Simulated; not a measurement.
## How far is PAW off for BeS?

```yaml
crystal:
  lattice:
    - [0.00000, 2.43515, 2.43515]
    - [2.43515, 0.00000, 2.43515]
    - [2.43515, 2.43515, 0.00000]
  atoms:
    - { symbol: Be, position: [0.00000, 0.00000, 0.00000] }
    - { symbol: S, position: [0.25000, 0.25000, 0.25000] }
```

Atoms are numbered in the order listed.

The cell is the one relaxed in the Materials Project (mp-422), not relaxed further here; entries there can be hypothetical.

All numbers are computed: DFT, r2SCAN, PAW with the program's default frozen-core files, scalar-relativistic; DFT, r2SCAN, all-electron LAPW, scalar-relativistic.

For PAW: a Γ-centred 8×8×8 k mesh, Fermi–Dirac smearing of 0.03 eV, cutoff 500 eV, no spin polarisation; the PAW files were made with PBE, and the program remakes their frozen cores for this functional. LAPW targets a basis error of 0.5 meV/atom. The runs share mesh, smearing and spin set-up. Plane-wave (PAW) pressures include the program's estimate of the Pulay term.

Stress and pressure are positive in compression.

Levels count from the top of the valence band.

PAW results:

| quantity | PAW |
| --- | --- |
| pressure (GPa) | -0.10 |
| band gap (eV) | 3.592 |
| highest filled level at W (eV) | -3.350 |
| lowest empty level at W (eV) | 6.941 |
| highest filled level at L (eV) | -1.041 |
| lowest empty level at L (eV) | 6.029 |
| highest filled level at K (eV) | -2.213 |
| lowest empty level at K (eV) | 4.850 |

Question: What does LAPW (all electrons) give for the same quantities?

Answer: 
| quantity | LAPW |
| --- | --- |
| pressure (GPa) | -0.06 |
| band gap (eV) | 3.591 |
| highest filled level at W (eV) | -3.351 |
| lowest empty level at W (eV) | 6.942 |
| highest filled level at L (eV) | -1.042 |
| lowest empty level at L (eV) | 6.028 |
| highest filled level at K (eV) | -2.214 |
| lowest empty level at K (eV) | 4.850 |

Timing: of two timed runs behind this (inputs of 2 atoms), the shorter took 9.3 s of wall time and the longer 24 s, on one thread (processor not recorded). The program was a development build.
